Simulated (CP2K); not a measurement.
# ZrSe2 (P-3m1) in CP2K: a series of runs, part 2 of 3

CP2K 2026.2. The steps go on from the part before.

### 3 Band structure, PBE, spin-orbit coupling, no magnetisation

The input, zrse2_bands.inp:

```
&GLOBAL
  PROJECT zrse2_bands
  RUN_TYPE ENERGY_FORCE
  PRINT_LEVEL LOW
&END GLOBAL
&FORCE_EVAL
  METHOD QS
  STRESS_TENSOR ANALYTICAL
  &DFT
    BASIS_SET_FILE_NAME BASIS_MOLOPT_UZH
    POTENTIAL_FILE_NAME GTH_SOC_POTENTIALS
    &MGRID
      CUTOFF 450
      REL_CUTOFF 60
      NGRIDS 5
    &END MGRID
    &QS
      METHOD GPW
      EPS_DEFAULT 1.0E-9
    &END QS
    &KPOINTS
      SCHEME MONKHORST-PACK 8 8 5
      GAMMA_CENTERED T
    &END KPOINTS
    &SCF
      SCF_GUESS ATOMIC
      EPS_SCF 1.0E-6
      MAX_SCF 100
      ADDED_MOS 15
      CHOLESKY OFF
      EPS_EIGVAL 1.0E-7
      &DIAGONALIZATION ON
        ALGORITHM STANDARD
      &END DIAGONALIZATION
      &MIXING ON
        METHOD BROYDEN_MIXING
        ALPHA 0.4
        BETA 1.5
        NBUFFER 8
      &END MIXING
      &SMEAR ON
        METHOD FERMI_DIRAC
        ELECTRONIC_TEMPERATURE [K] 580.226
      &END SMEAR
    &END SCF
    &XC
      &XC_FUNCTIONAL PBE
      &END XC_FUNCTIONAL
    &END XC
    &PRINT
      &KPOINTS ON
      &END KPOINTS
      &MULLIKEN ON
      &END MULLIKEN
      &MO ON
        ENERGIES T
        OCCUPATION_NUMBERS T
        &EACH
          QS_SCF 0
        &END EACH
        ADD_LAST NUMERIC
      &END MO
    &END PRINT
  &END DFT
  &PROPERTIES
    &BANDSTRUCTURE ON
      &BANDSTRUCTURE_PATH
        NPOINTS 6
        SPECIAL_POINT GAMMA 0.00000000 0.00000000 0.00000000
        SPECIAL_POINT M 0.50000000 0.00000000 0.00000000
        SPECIAL_POINT K 0.33333333 0.33333333 0.00000000
        SPECIAL_POINT GAMMA 0.00000000 0.00000000 0.00000000
        SPECIAL_POINT A 0.00000000 0.00000000 0.50000000
        SPECIAL_POINT L 0.50000000 0.00000000 0.50000000
        SPECIAL_POINT H 0.33333333 0.33333333 0.50000000
        SPECIAL_POINT A 0.00000000 0.00000000 0.50000000
      &END BANDSTRUCTURE_PATH
      &SOC ON
      &END SOC
    &END BANDSTRUCTURE
  &END PROPERTIES
  &SUBSYS
    &CELL
      A 3.7980000000 0.0000000000 0.0000000000
      B -1.8990000000 3.2891644836 0.0000000000
      C 0.0000000000 0.0000000000 6.1920000000
      PERIODIC XYZ
    &END CELL
    &COORD
      SCALED
      Zr  0.0000000000 0.0000000000 0.0000000000
      Se  0.6666666667 0.3333333333 0.7500000000
      Se  0.3333333333 0.6666666667 0.2500000000
    &END COORD
    &KIND Zr
      BASIS_SET TZVP-MOLOPT-PBE-GTH-q12
      POTENTIAL GTH-PBE-q12
    &END KIND
    &KIND Se
      BASIS_SET TZVP-MOLOPT-PBE-GTH-q6
      POTENTIAL GTH-PBE-q6
    &END KIND
    &PRINT
      &ATOMIC_COORDINATES ON
      &END ATOMIC_COORDINATES
      &CELL ON
      &END CELL
    &END PRINT
  &END SUBSYS
  &PRINT
    &FORCES ON
    &END FORCES
    &STRESS_TENSOR ON
    &END STRESS_TENSOR
  &END PRINT
&END FORCE_EVAL
```

Potentials or basis: GTH_SOC_POTENTIALS Zr GTH-PBE-q12, Se GTH-PBE-q6; TZVP-MOLOPT-PBE-GTH basis.

The run is started by

```sh
> OMP_NUM_THREADS=2 cp2k.psmp -i zrse2_bands.inp -o zrse2_bands.out
```

The run converged. Its results:

```
Free energy             : -1799.4785 eV
Pressure                : 2.2 GPa
Largest force           : 0.349 eV/Å
Band gap along the path : 0.23 eV, indirect (least direct gap 0.90 eV)
Mulliken charges        : Zr -0.07; Se +0.03 e
```

Forces on the atoms (eV/Å):
```
Zr   0.000  0.000  0.000
Se   0.000  0.000 -0.349
Se   0.000  0.000  0.349
```

Stress tensor (GPa, compression positive):
```
1.57 0.00 0.00
0.00 1.57 0.00
0.00 0.00 3.56
```

Caveat: Mulliken charges move with the basis; this functional lacks dispersion, which binds the layers, so the pressure and a relaxed spacing across them are unreliable; the basis of atomic orbitals isn't converged, which shifts pressures, moduli and gaps.

### 4 Band structure, LDA

The input, zrse2_bands.inp:

```
&GLOBAL
  PROJECT zrse2_bands
  RUN_TYPE ENERGY_FORCE
  PRINT_LEVEL LOW
&END GLOBAL
&FORCE_EVAL
  METHOD QS
  STRESS_TENSOR ANALYTICAL
  &DFT
    BASIS_SET_FILE_NAME BASIS_MOLOPT_UZH
    POTENTIAL_FILE_NAME GTH_POTENTIALS
    &MGRID
      CUTOFF 450
      REL_CUTOFF 60
      NGRIDS 4
    &END MGRID
    &QS
      METHOD GPW
      EPS_DEFAULT 1.0E-9
    &END QS
    &KPOINTS
      SCHEME MONKHORST-PACK 8 8 5
      GAMMA_CENTERED T
      SYMMETRY T
      SYMMETRY_BACKEND SPGLIB
    &END KPOINTS
    &SCF
      SCF_GUESS ATOMIC
      EPS_SCF 1.0E-6
      MAX_SCF 100
      ADDED_MOS 15
      CHOLESKY OFF
      EPS_EIGVAL 1.0E-7
      &DIAGONALIZATION ON
        ALGORITHM STANDARD
      &END DIAGONALIZATION
      &MIXING ON
        METHOD BROYDEN_MIXING
        ALPHA 0.4
        BETA 1.5
        NBUFFER 8
      &END MIXING
      &SMEAR ON
        METHOD FERMI_DIRAC
        ELECTRONIC_TEMPERATURE 580.23
      &END SMEAR
    &END SCF
    &XC
      &XC_FUNCTIONAL
        &LDA_X
        &END LDA_X
        &LDA_C_PW
        &END LDA_C_PW
      &END XC_FUNCTIONAL
    &END XC
    &PRINT
      &KPOINTS ON
      &END KPOINTS
      &MULLIKEN ON
      &END MULLIKEN
      &MO ON
        ENERGIES T
        OCCUPATION_NUMBERS T
        &EACH
          QS_SCF 0
        &END EACH
        ADD_LAST NUMERIC
      &END MO
      &BAND_STRUCTURE
        FILE_NAME bands.bs
        ADDED_MOS 4
        &KPOINT_SET
          UNITS B_VECTOR
          NPOINTS 8
          SPECIAL_POINT GAMMA 0.00000000 0.00000000 0.00000000
          SPECIAL_POINT M 0.50000000 0.00000000 0.00000000
          SPECIAL_POINT K 0.33333333 0.33333333 0.00000000
          SPECIAL_POINT GAMMA 0.00000000 0.00000000 0.00000000
          SPECIAL_POINT A 0.00000000 0.00000000 0.50000000
          SPECIAL_POINT L 0.50000000 0.00000000 0.50000000
          SPECIAL_POINT H 0.33333333 0.33333333 0.50000000
          SPECIAL_POINT A 0.00000000 0.00000000 0.50000000
        &END KPOINT_SET
        &KPOINT_SET
          UNITS B_VECTOR
          NPOINTS 8
          SPECIAL_POINT L 0.50000000 0.00000000 0.50000000
          SPECIAL_POINT M 0.50000000 0.00000000 0.00000000
        &END KPOINT_SET
        &KPOINT_SET
          UNITS B_VECTOR
          NPOINTS 8
          SPECIAL_POINT K 0.33333333 0.33333333 0.00000000
          SPECIAL_POINT H 0.33333333 0.33333333 0.50000000
        &END KPOINT_SET
      &END BAND_STRUCTURE
    &END PRINT
  &END DFT
  &SUBSYS
    &CELL
      ABC 3.7980000000 3.7980000000 6.1920000000
      ALPHA_BETA_GAMMA 90.0000000000 90.0000000000 119.9999999998
      PERIODIC XYZ
    &END CELL
    &COORD
      Zr  0.0000000000 0.0000000000 0.0000000000
      Se  1.8990000002 1.0963881611 4.6440000000
      Se  -0.0000000002 2.1927763225 1.5480000000
    &END COORD
    &KIND Zr
      BASIS_SET TZVP-MOLOPT-PBE-GTH-q12
      POTENTIAL GTH-PADE-q12
    &END KIND
    &KIND Se
      BASIS_SET TZVP-MOLOPT-PBE-GTH-q6
      POTENTIAL GTH-PADE-q6
    &END KIND
    &PRINT
      &ATOMIC_COORDINATES ON
      &END ATOMIC_COORDINATES
      &CELL ON
      &END CELL
      &SYMMETRY ON
      &END SYMMETRY
    &END PRINT
  &END SUBSYS
  &PRINT
    &FORCES ON
    &END FORCES
    &STRESS_TENSOR ON
    &END STRESS_TENSOR
  &END PRINT
&END FORCE_EVAL
```

Potentials or basis: GTH_POTENTIALS Zr GTH-PADE-q12, Se GTH-PADE-q6; TZVP-MOLOPT-PBE-GTH basis.

The run is started by

```sh
> OMP_NUM_THREADS=2 cp2k.psmp -i zrse2_bands.inp -o zrse2_bands.out
```

Results (log left out):

```
Free energy             : -1804.6569 eV
Pressure                : -3.0 GPa
Largest force           : 0.060 eV/Å
Band gap on the k mesh  : 0.33 eV, indirect (least direct gap 0.98 eV)
Band gap along the path : 0.29 eV, indirect (least direct gap 0.98 eV)
Mulliken charges        : Zr -0.54; Se +0.27 e
```

Forces on the atoms (eV/Å):
```
Zr   0.000  0.000  0.000
Se   0.000  0.000  0.060
Se   0.000  0.000 -0.060
```

Stress tensor (GPa, compression positive):
```
-3.74  0.00  0.00
 0.00 -3.74  0.00
 0.00  0.00 -1.59
```

Levels at the corners of the path, in eV from the valence-band top:
| point | band 9 | band 10 | band 11 | band 12 | band 13 | band 14 | band 15 | band 16 |
| --- | --- | --- | --- | --- | --- | --- | --- | --- |
| Γ | -2.75 | -0.06 | -0.06 | -0.01 | 0.98 | 0.98 | 1.50 | 4.32 |
| M | -2.72 | -2.53 | -2.16 | -1.37 | 0.48 | 2.43 | 2.77 | 4.82 |
| K | -3.60 | -2.34 | -2.34 | -1.76 | 1.61 | 2.53 | 2.53 | 4.05 |
| Γ | -2.75 | -0.06 | -0.06 | -0.01 | 0.98 | 0.98 | 1.50 | 4.32 |
| A | -2.71 | -2.13 | -0.23 | -0.23 | 0.95 | 0.95 | 1.86 | 4.74 |
| L | -2.70 | -2.56 | -1.06 | -0.98 | 0.29 | 2.43 | 2.76 | 4.48 |
| H | -3.41 | -2.40 | -2.02 | -2.02 | 1.68 | 2.13 | 2.13 | 4.91 |
| A | -2.71 | -2.13 | -0.23 | -0.23 | 0.95 | 0.95 | 1.86 | 4.74 |
| L | -2.70 | -2.56 | -1.06 | -0.98 | 0.29 | 2.43 | 2.76 | 4.48 |
| M | -2.72 | -2.53 | -2.16 | -1.37 | 0.48 | 2.43 | 2.77 | 4.82 |
| K | -3.60 | -2.34 | -2.34 | -1.76 | 1.61 | 2.53 | 2.53 | 4.05 |
| H | -3.41 | -2.40 | -2.02 | -2.02 | 1.68 | 2.13 | 2.13 | 4.91 |

Caveat: Mulliken charges move with the basis; the basis of atomic orbitals isn't converged, which shifts pressures, moduli and gaps.

### 5 Band structure, PBEsol

zrse2_bands.inp, as its differences from that of step 4:

```diff
@@ -10,3 +10,3 @@
     BASIS_SET_FILE_NAME BASIS_MOLOPT_UZH
-    POTENTIAL_FILE_NAME GTH_POTENTIALS
+    POTENTIAL_FILE_NAME POTENTIAL_UZH
     &MGRID
@@ -44,3 +44,3 @@
         METHOD FERMI_DIRAC
-        ELECTRONIC_TEMPERATURE 580.23
+        ELECTRONIC_TEMPERATURE 1160.45
       &END SMEAR
@@ -49,6 +49,6 @@
       &XC_FUNCTIONAL
-        &LDA_X
-        &END LDA_X
-        &LDA_C_PW
-        &END LDA_C_PW
+        &GGA_X_PBE_SOL
+        &END GGA_X_PBE_SOL
+        &GGA_C_PBE_SOL
+        &END GGA_C_PBE_SOL
       &END XC_FUNCTIONAL
@@ -70,3 +70,3 @@
         FILE_NAME bands.bs
-        ADDED_MOS 4
+        ADDED_MOS 6
         &KPOINT_SET
@@ -100,4 +100,5 @@
     &CELL
-      ABC 3.7980000000 3.7980000000 6.1920000000
-      ALPHA_BETA_GAMMA 90.0000000000 90.0000000000 119.9999999998
+      A 3.7980000000 0.0000000000 0.0000000000
+      B -1.8990000000 3.2891644836 0.0000000000
+      C 0.0000000000 0.0000000000 6.1920000000
       PERIODIC XYZ
@@ -105,5 +106,6 @@
     &COORD
+      SCALED
       Zr  0.0000000000 0.0000000000 0.0000000000
-      Se  1.8990000002 1.0963881611 4.6440000000
-      Se  -0.0000000002 2.1927763225 1.5480000000
+      Se  0.6666666667 0.3333333333 0.7500000000
+      Se  0.3333333333 0.6666666667 0.2500000000
     &END COORD
@@ -111,3 +113,3 @@
       BASIS_SET TZVP-MOLOPT-PBE-GTH-q12
-      POTENTIAL GTH-PADE-q12
+      POTENTIAL GTH-PBE-q12
     &END KIND
@@ -115,3 +117,3 @@
       BASIS_SET TZVP-MOLOPT-PBE-GTH-q6
-      POTENTIAL GTH-PADE-q6
+      POTENTIAL GTH-PBE-q6
     &END KIND
@@ -122,4 +124,2 @@
       &END CELL
-      &SYMMETRY ON
-      &END SYMMETRY
     &END PRINT
```

Potentials or basis: POTENTIAL_UZH Zr GTH-PBE-q12, Se GTH-PBE-q6; TZVP-MOLOPT-PBE-GTH basis.

The run is started by

```sh
> OMP_NUM_THREADS=2 cp2k.psmp -i zrse2_bands.inp -o zrse2_bands.out
```

zrse2_bands.out:

```text

 CP2K| version string:                                       CP2K version 2026.2
 CP2K| Input file name                                           zrse2_bands.inp

 GLOBAL| Force Environment number                                              1
 GLOBAL| Basis set file name                                    BASIS_MOLOPT_UZH
 GLOBAL| Potential file name                                       POTENTIAL_UZH
 GLOBAL| MM Potential file name                                     MM_POTENTIAL
 GLOBAL| Coordinate file name                                      __STD_INPUT__
 GLOBAL| Method name                                                        CP2K
 GLOBAL| Project name                                                zrse2_bands
 GLOBAL| Run type                                                   ENERGY_FORCE
 GLOBAL| FFT library                                                       FFTW3
[... 8 lines left out ...]
 GLOBAL| CPU model name                                                  UNKNOWN

 CELL| Volume [angstrom^3]:                                            77.351992
 CELL| Vector a [angstrom]:       3.798     0.000     0.000   |a| =     3.798000
[... 665 lines left out ...]
 KPOINTS| Number of k-points in set    3                                       9
 KPOINTS| In units of b-vector [2pi/Bohr]
 KPOINTS| Special point     1           K     0.333333     0.333333     0.000000
 KPOINTS| Special point     2           H     0.333333     0.333333     0.500000

 ENERGY| Total FORCE_EVAL ( QS ) energy [hartree]            -65.536319723708587

 FORCES| Atomic forces [hartree/bohr]
 FORCES|   Atom     x               y               z               |f|
 FORCES|      1 -2.72421687E-09  2.33411079E-08 -1.32770694E-08   2.69909105E-08
 FORCES|      2  7.61506590E-09 -4.12137582E-08 -6.42119070E-03   6.42119070E-03
 FORCES|      3 -4.56913247E-09  1.74990278E-08  6.42120621E-03   6.42120621E-03
 FORCES| Sum     3.21716568E-10 -3.73622489E-10  2.22566537E-09
 FORCES| Total atomic force                                       2.27962314E-09

 STRESS| Analytical stress tensor [bar]
 STRESS|                        x                   y                   z
 STRESS|      x       -4.85593010731E+03   1.07226086243E-01  -1.58103413103E-03
 STRESS|      y        1.07226086243E-01  -4.85585363132E+03   1.95971070021E-01
 STRESS|      z       -1.58103413103E-03   1.95971070021E-01   1.77594665924E+04
 STRESS| 1/3 Trace                                             2.68256095124E+03
 STRESS| Determinant                                           4.18762643005E+11

 STRESS| Eigenvectors and eigenvalues of the analytical stress tensor [bar]
 STRESS|                        1                   2                   3
 STRESS| Eigenvalues  -4.85600571003E+03  -4.85577803029E+03   1.77594665941E+04
 STRESS|      x           0.817277610815      0.576244138244     -0.000000069869
 STRESS|      y          -0.576244138222      0.817277610784      0.000008665412
 STRESS|      z           0.000005050495     -0.000007041786      0.999999999962
```

What came out:

```yaml
Free_energy: -1783.3340 eV
Pressure: 0.3 GPa
Largest_force: 0.330 eV/Å
Band_gap_on_the_k_mesh: 0.34 eV, indirect (least direct gap 1.03 eV)
Band_gap_along_the_path: 0.30 eV, indirect (least direct gap 1.03 eV)
Mulliken_charges: Zr -0.04; Se +0.02 e
```

Forces on the atoms (eV/Å):
```
Zr   0.000  0.000  0.000
Se   0.000  0.000 -0.330
Se   0.000  0.000  0.330
```

Stress tensor (GPa, compression positive):
```
-0.49  0.00  0.00
 0.00 -0.49  0.00
 0.00  0.00  1.78
```

Levels at the corners of the path, in eV from the valence-band top:
```tsv
point	band 8	band 9	band 10	band 11	band 12	band 13	band 14	band 15	band 16	band 17
Γ	-2.79	-2.79	-0.05	-0.05	-0.01	1.02	1.02	1.56	4.41	4.41
M	-2.97	-2.76	-2.56	-2.17	-1.37	0.50	2.57	2.91	4.95	5.22
K	-3.63	-3.63	-2.36	-2.36	-1.75	1.68	2.64	2.64	4.16	4.16
Γ	-2.79	-2.79	-0.05	-0.05	-0.01	1.02	1.02	1.56	4.41	4.41
A	-2.75	-2.75	-2.13	-0.22	-0.22	0.99	0.99	1.94	4.85	4.85
L	-3.65	-2.73	-2.58	-1.05	-0.98	0.30	2.57	2.90	4.60	5.23
H	-3.80	-3.42	-2.40	-2.04	-2.04	1.76	2.21	2.21	5.03	5.03
A	-2.75	-2.75	-2.13	-0.22	-0.22	0.99	0.99	1.94	4.85	4.85
L	-3.65	-2.73	-2.58	-1.05	-0.98	0.30	2.57	2.90	4.60	5.23
M	-2.97	-2.76	-2.56	-2.17	-1.37	0.50	2.57	2.91	4.95	5.22
K	-3.63	-3.63	-2.36	-2.36	-1.75	1.68	2.64	2.64	4.16	4.16
H	-3.80	-3.42	-2.40	-2.04	-2.04	1.76	2.21	2.21	5.03	5.03
```

Caveat: Mulliken charges move with the basis; the potentials were made for another functional, which shifts forces and pressure; this functional lacks dispersion, which binds the layers, so the pressure and a relaxed spacing across them are unreliable; the basis of atomic orbitals isn't converged, which shifts pressures, moduli and gaps.

### 6 Band structure, r2SCAN

zrse2_bands.inp, as its differences from that of step 5:

```diff
@@ -12,5 +12,5 @@
     &MGRID
-      CUTOFF 450
+      CUTOFF 700
       REL_CUTOFF 60
-      NGRIDS 4
+      NGRIDS 5
     &END MGRID
@@ -44,3 +44,3 @@
         METHOD FERMI_DIRAC
-        ELECTRONIC_TEMPERATURE 1160.45
+        ELECTRONIC_TEMPERATURE [K] 116.045
       &END SMEAR
@@ -49,6 +49,6 @@
       &XC_FUNCTIONAL
-        &GGA_X_PBE_SOL
-        &END GGA_X_PBE_SOL
-        &GGA_C_PBE_SOL
-        &END GGA_C_PBE_SOL
+        &MGGA_X_R2SCAN
+        &END MGGA_X_R2SCAN
+        &MGGA_C_R2SCAN
+        &END MGGA_C_R2SCAN
       &END XC_FUNCTIONAL
@@ -70,6 +70,6 @@
         FILE_NAME bands.bs
-        ADDED_MOS 6
+        ADDED_MOS 4
         &KPOINT_SET
           UNITS B_VECTOR
-          NPOINTS 8
+          NPOINTS 10
           SPECIAL_POINT GAMMA 0.00000000 0.00000000 0.00000000
@@ -85,3 +85,3 @@
           UNITS B_VECTOR
-          NPOINTS 8
+          NPOINTS 10
           SPECIAL_POINT L 0.50000000 0.00000000 0.50000000
@@ -91,3 +91,3 @@
           UNITS B_VECTOR
-          NPOINTS 8
+          NPOINTS 10
           SPECIAL_POINT K 0.33333333 0.33333333 0.00000000
@@ -100,5 +100,4 @@
     &CELL
-      A 3.7980000000 0.0000000000 0.0000000000
-      B -1.8990000000 3.2891644836 0.0000000000
-      C 0.0000000000 0.0000000000 6.1920000000
+      ABC 3.7980000000 3.7980000000 6.1920000000
+      ALPHA_BETA_GAMMA 90.0000000000 90.0000000000 119.9999999998
       PERIODIC XYZ
@@ -112,8 +111,8 @@
     &KIND Zr
-      BASIS_SET TZVP-MOLOPT-PBE-GTH-q12
-      POTENTIAL GTH-PBE-q12
+      BASIS_SET TZVP-MOLOPT-SCAN-GTH-q12
+      POTENTIAL GTH-SCAN-q12
     &END KIND
     &KIND Se
-      BASIS_SET TZVP-MOLOPT-PBE-GTH-q6
-      POTENTIAL GTH-PBE-q6
+      BASIS_SET TZVP-MOLOPT-SCAN-GTH-q6
+      POTENTIAL GTH-SCAN-q6
     &END KIND
```

Potentials or basis: POTENTIAL_UZH Zr GTH-SCAN-q12, Se GTH-SCAN-q6; TZVP-MOLOPT-SCAN-GTH basis.

The run is started by

```sh
> OMP_NUM_THREADS=2 cp2k.psmp -i zrse2_bands.inp -o zrse2_bands.out
```

It converged, with:

```
Free energy             : -1788.4561 eV
Pressure                : 1.4 GPa
Largest force           : 0.170 eV/Å
Band gap on the k mesh  : 0.74 eV, indirect (least direct gap 1.40 eV)
Band gap along the path : 0.70 eV, indirect (least direct gap 1.40 eV)
Mulliken charges        : Zr +0.44; Se -0.22 e
```

Forces in eV/Å, atoms in the order of the input:
```
Zr   0.000  0.000  0.000
Se   0.000  0.000 -0.170
Se   0.000  0.000  0.170
```

Stress tensor (GPa, compression positive):
```
1.18 0.00 0.00
0.00 1.18 0.00
0.00 0.00 1.83
```

Levels at the corners of the path, in eV from the valence-band top:
```tsv
point	band 8	band 9	band 10	band 11	band 12	band 13	band 14	band 15	band 16	band 17
Γ	-2.85	-2.85	-0.07	-0.07	-0.01	1.39	1.39	2.00	4.71	4.71
M	-2.94	-2.70	-2.62	-2.12	-1.38	0.89	2.95	3.33	5.42	5.48
K	-3.60	-3.60	-2.33	-2.33	-1.74	2.10	3.00	3.00	4.54	4.54
Γ	-2.85	-2.85	-0.07	-0.07	-0.01	1.39	1.39	2.00	4.71	4.71
A	-2.81	-2.81	-2.04	-0.23	-0.23	1.36	1.36	2.40	5.12	5.12
L	-3.60	-2.79	-2.57	-1.07	-0.97	0.70	2.94	3.31	4.90	5.90
H	-3.75	-3.36	-2.35	-2.06	-2.06	2.18	2.63	2.63	5.33	5.33
A	-2.81	-2.81	-2.04	-0.23	-0.23	1.36	1.36	2.40	5.12	5.12
L	-3.60	-2.79	-2.57	-1.07	-0.97	0.70	2.94	3.31	4.90	5.90
M	-2.94	-2.70	-2.62	-2.12	-1.38	0.89	2.95	3.33	5.42	5.48
K	-3.60	-3.60	-2.33	-2.33	-1.74	2.10	3.00	3.00	4.54	4.54
H	-3.75	-3.36	-2.35	-2.06	-2.06	2.18	2.63	2.63	5.33	5.33
```

Caveat: Mulliken charges move with the basis; the basis of atomic orbitals isn't converged, which shifts pressures, moduli and gaps.

[end of part 2 of 3]
